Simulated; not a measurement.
# SiO₂: from supercell energies to defect levels (Mn on the Si site)

All numbers below come from DFT PBE, scalar-relativistic, plane waves, PAW. Settings: 420 eV cutoff, 2×2×2 k-mesh, shifted by half a step, Gaussian smearing of 0.01 eV, collinear spin.

Host crystal, relaxed:

```
Si O
1.0
     5.01843    0.00000    0.00000
    -2.50922    4.34609    0.00000
     0.00000    0.00000    5.50950
Si O
3 6
Direct
  0.00000 0.47642 0.33333
  0.52358 0.52358 0.00000
  0.47642 0.00000 0.66667
  0.15837 0.74396 0.53898
  0.58559 0.84163 0.87232
  0.25604 0.41441 0.20565
  0.41441 0.25604 0.79435
  0.84163 0.58559 0.12768
  0.74396 0.15837 0.46102
```

The Mn on the Si site was set at (0.000, 0.476, 0.333) of the host cell, in a supercell of 27 sites (360 Å³), relaxed at fixed cell in each charge q, from a start with the atoms near it displaced at random. In charge -1 some atom moved by up to 0.6 Å, so the relaxed defect can differ in kind from the start: near the site, 4 O at 1.63 Å became 1 O at 1.82 Å, 2 O at 1.84 Å, 1 O at 1.86 Å (charge -1). The host's Kohn–Sham gap is 5.68 eV and its static dielectric constant 4.6 (mean). For each charge: the supercell's free energy over the neutral one with q electrons exchanged at the valence band top, F(q) − F(0) + qE_v; the image-charge term; and the term that aligns the potential far from the defect with the host's.

```
 q F(q) − F(0) + qE_v (eV) image charge (eV) alignment (eV)
+1                   -2.050              0.626           0.095
 0                    0.000              0.000           0.000
-1                    2.693              0.626          -0.309
```

Question: Add the terms and find the levels between neighbouring charges, ε(q/q′) = [A(q′) − A(q)]/(q − q′), with and without the two corrections.

Answer: A(q): -1.330 eV for +1, 0.000 eV for 0, 3.010 eV for -1.
| level | corrected (eV over E_v) | uncorrected (eV) |
| --- | --- | --- |
| (+1/0) | 1.33 | 2.05 |
| (0/-1) | 3.01 | 2.69 |

As a check, a point charge in a simple cubic cell of this volume has q²αe²/(2εL) = 0.619 q² eV (e² = 14.40 eV Å, α = 2.837, L = 7.12 Å); the shape of the real cell and the anisotropy of ε can change it somewhat. The term grows as q², so it pushes donor levels down and acceptor levels up.

Question: Which of these charges is lowest with the Fermi level at the valence band top, at mid-gap and at the conduction band bottom?

Answer: The line A(q) + qE_F that lies lowest gives the charge: +1 at E_F = 0.00 eV, 0 at E_F = 2.84 eV, -1 at E_F = 5.68 eV. Charges beyond those computed could lie lower near the band edges.

Question: The neutral defect forms at 5.08 eV with atoms taken from and returned to the elements. What are the formation energies at those three Fermi levels, and what share of sites would hold the defect at 1200 K with E_F at mid-gap, if the host still stood at that temperature?

Answer: E_f = E_f(0) + A(q) + qE_F = 3.75, 5.08, 2.40 eV. In the dilute limit the share is exp(−E_f/k_BT) = exp(−5.079/0.1034) = 4.7×10⁻²², leaving out degeneracy and vibrational entropy. Both elements stand at their elemental potentials, a limit that the host or competing compounds often put out of reach. The small cell and the narrow Kohn–Sham gap leave errors of tenths of an eV or more, which change the share by orders of magnitude.

Substitutional Mn is amphoteric here, with a donor level low in the gap at 1.33 eV and an acceptor level near the middle at 3.01 eV. Both are deep, so among the charges computed the defect would trap carriers rather than supply them. The corrections widen the neutral range, and the donor level moves more because alignment adds to the image term there but partly offsets it for the acceptor.

Replacing Si(IV) makes neutral Mn formally Mn(IV), d³, and the negative charge probably corresponds to Mn(III), d⁴. An open 3d shell can take up an electron where Si has only high-lying antibonding states. The Mn–O distances of 1.82 to 1.86 Å in charge -1 fit an ion larger than Si(IV), but without the neutral geometry the effect of substitution can't be separated from that of the added electron. The positive charge could be Mn(V) or a hole shared with oxygen, which the energies alone don't distinguish; that would take the local moments and the spin density.

Cost: 7 of the runs behind this (inputs of 2 to 29 atoms) needed 1.4 s to 3.4 min of wall time each (median 96 s), on 1 to 10 threads of various Arm Neoverse and Intel Xeon processors (where recorded). For example: PBE single point, 2.4 s on 4 threads; PBE relaxation (3 runs), 2.6 to 3.4 min each on 4 threads. Launch command of the longest: `dft run input.yaml --threads 4 --pin off --max-ram 10240MiB --backend cpu --events-out ev --progress --plain --runs-dir out`. Each time covers all that its run computed. Some machines were shared, so the times are rough. The program was a development build.
